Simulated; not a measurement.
What a change of settings does to a run on InSb

The cell is COD entry 9008853, as deposited and not checked against the literature; nothing was relaxed.

First run: DFT, LDA, all-electron LAPW, scalar-relativistic.

Command: `dft run input.yaml --threads 1 --pin off --max-ram 2048MiB --backend cpu --events-out ev --progress --plain --runs-dir out` The run took 44 s on 1 thread of Arm Neoverse V1 (shared host), peak memory 0.41 GiB.

```yaml
crystal:
  lattice:
    - [0.0, 3.2391, 3.2391]
    - [3.2391, 0.0, 3.2391]
    - [3.2391, 3.2391, 0.0]
  atoms:
    - { symbol: In, position: [0.0, 0.0, 0.0] }
    - { symbol: Sb, position: [0.75, 0.75, 0.75] }
kpoints:
  mp_grid: { grid: [10, 10, 10] }
  band_path:
    path:
      - [0.0, 0.0, 0.0]
      - [-0.5, -0.5, 0.0]
      - [-0.375, -0.375, 0.25]
      - [-0.375, 0.0, 0.375]
      - [0.0, 0.0, 0.0]
      - [0.0, 0.0, 0.5]
      - [-0.5, -0.25, 0.25]
      - [-0.5, -0.5, 0.0]
    npoints: 5
scf:
  occupations: { method: fermi_dirac, width: 0.03 }
hamiltonian:
  xc: lda
  pseudopotentials: { kind: all_electron, lapw: { basis_error: 0.00025 } }
output:
  forces: true
  stress: true
  eigenvalues: true
```

Result: converged; pressure -0.58 GPa; no gap on the k mesh; 7 SCF iterations.

No spin–orbit coupling, which matters for the heavy atoms here.

The input is then changed:

```diff
@@ -21,7 +21,7 @@
     npoints: 5
 scf:
-  occupations: { method: fermi_dirac, width: 0.03 }
+  occupations: { method: tetrahedron_uncorrected }
 hamiltonian:
-  xc: lda
+  xc: r2scan
   pseudopotentials: { kind: all_electron, lapw: { basis_error: 0.00025 } }
 output:
```

**Question.** What does the second run give?

**Answer.** It converged; pressure 1.69 GPa; gap on the k mesh 0.25 eV; 7 SCF iterations.

The results part of its log:

```
SCF 1 converged in 7 iterations: F = -336461.233306 eV  dr2 = 1.05e-8
NSCF: frozen V_eff on 36 k-points
SCF converged after 7 iterations
Free energy (F): -336461.233306 eV
Harris-Foulkes:  -336461.233306 eV  (|F-HF|=5.05e-8)
Internal energy: -336461.233306 eV  (E = F + TS)
E sigma→0 (E₀):  -336461.233306 eV
Fermi energy:    9.642992 eV
--- Per-component energies (eV) ---
  E_band       = -1642.341182
  E_kinetic    = 353883.040372
  E_xc         = -9046.116813
  E_electrostatic = -681298.156865  (all electrons and nuclei)
  E_smearing   = -0.000000  (= −TS)
  E_closure    = 0.000000  (closes the sum)
  Σ components = -336461.233306   (vs F -336461.233306, Δ=0.00e0)
  Basis errors (estimates in eV, not in F): energy 1.3e-4 per atom: plane waves 1.2e-4 (7.0e-5 summed), levels above the bands 0.0e0, relativity 1.7e-7, radial functions 1.2e-5, core shells 1.6e-7; eigenvalues (radial functions only) 2.4e-7; not estimated: angular momenta, meshes, grids; target (lapw.basis_error) 2.5e-4; muffin-tin radii In 1.407 Å, Sb 1.398 Å
--- Forces (eV/Å), atoms counted from 1 ---
  atom   1  In     0.00000000    -0.00000000     0.00000000
  atom   2  Sb    -0.00000000     0.00000000    -0.00000000
  max |Σ_I F_I| component: 6.94e-18 eV/Å
--- Stress (GPa, compression-positive) ---
        1.690350       0.000000      -0.000000
        0.000000       1.690350       0.000000
       -0.000000       0.000000       1.690350
  P = ⅓ Tr σ = 1.6904 GPa (16.904 kbar)
--- Band table (eV; the first three rows and the last of 47) ---
  k-point 0: bands = ["-137.8431", "-109.0484", "-89.7151", "-89.7151", "-89.7151", "-66.5557", "-66.5557", "-66.5557", "-19.6491", "-19.6491", "-19.6491", "-19.6281", "-19.6281", "-5.4959", "-5.4959", "-5.4959", "-5.4019", "-5.4019", "-1.4719", "9.6430", "9.6430", "9.6430", "9.8913", "12.8767", "12.8767", "12.8767", "15.8569"]
  k-point 1: bands = ["-137.8431", "-109.0484", "-89.7151", "-89.7151", "-89.7151", "-66.5557", "-66.5557", "-66.5557", "-19.6491", "-19.6490", "-19.6490", "-19.6281", "-19.6281", "-5.5009", "-5.4935", "-5.4935", "-5.4021", "-5.4021", "-1.3756", "8.2638", "9.4993", "9.4993", "10.7874", "13.0789", "13.0789", "13.1203", "16.3948"]
  k-point 2: bands = ["-137.8431", "-109.0484", "-89.7151", "-89.7151", "-89.7151", "-66.5557", "-66.5557", "-66.5557", "-19.6491", "-19.6487", "-19.6487", "-19.6279", "-19.6279", "-5.5138", "-5.4876", "-5.4876", "-5.4024", "-5.4024", "-1.0977", "6.7238", "9.1877", "9.1877", "10.9194", "13.4832", "13.4832", "14.1236", "17.0827"]
  k-point 46: bands = ["-137.8431", "-109.0484", "-89.7151", "-89.7151", "-89.7151", "-66.5557", "-66.5557", "-66.5557", "-19.6494", "-19.6481", "-19.6466", "-19.6281", "-19.6266", "-5.5710", "-5.4594", "-5.4499", "-5.4132", "-5.3998", "0.6557", "3.6988", "6.7323", "6.8621", "13.0680", "13.1910", "15.1119", "15.4365", "19.3079"]
```
